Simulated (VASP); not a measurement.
Crystal: SnSb.

```
Sn Sb
1.0
     0.00000    3.09516    3.09516
     3.09516    0.00000    3.09516
     3.09516    3.09516    0.00000
Sn Sb
1 1
Direct
  0.00000 0.00000 0.00000
  0.50000 0.50000 0.50000
```

Measurements of this composition are mostly on another form, of space group No. 166.

| Property | Result |
| --- | --- |
| Program | VASP 6.6.1 |
| Task | relaxation of cell and atoms |
| Functional | PBEsol |
| Potentials or basis | VASP PAW PBE potentials, release 64 (Sn_d, Sb) |
| Cutoff | 600 eV |
| k mesh | 12 × 12 × 12 |
| Occupations | gaussian, width 0.1 eV |
| Spin | no spin polarisation |

At the start: pressure -2.7 GPa; volume 29.65 Å³/atom.

Where does the relaxation end?

Over 3 steps the energy falls by 12.5 meV/atom and the volume is 28.22 Å³/atom (-4.8 %); space group Fm-3m (No. 225, to 0.05 Å).

Step by step:
```csv
step,energy change (eV),largest force (eV/Å),pressure (GPa),volume (Å³)
1,0.0000,0.0000,-2.67,59.30
2,-0.0195,0.0000,1.42,55.17
3,-0.0250,0.0000,-0.02,56.43
```

Final structure:
```cif
data_structure
_symmetry_space_group_name_H-M 'P 1'
_symmetry_Int_Tables_number 1
_cell_length_a 4.3054
_cell_length_b 4.3054
_cell_length_c 4.3054
_cell_angle_alpha 60.000
_cell_angle_beta 60.000
_cell_angle_gamma 60.000
_cell_volume 56.43
loop_
_atom_site_label
_atom_site_type_symbol
_atom_site_fract_x
_atom_site_fract_y
_atom_site_fract_z
_atom_site_occupancy
Sn1 Sn 0.00000 0.00000 0.00000 1
Sb1 Sb 0.50000 0.50000 0.50000 1
```

Caveat: the PAW data sets were made with another functional, which shifts forces and pressure a little.

The PBEsol cell relaxation behind this (2 atoms in its input) took 65 s of wall time on one MPI rank of Intel Xeon Platinum 8488C (Sapphire Rapids). Command: `mpirun -np 1 vasp_std > vasp.out`. The host was shared with other jobs.
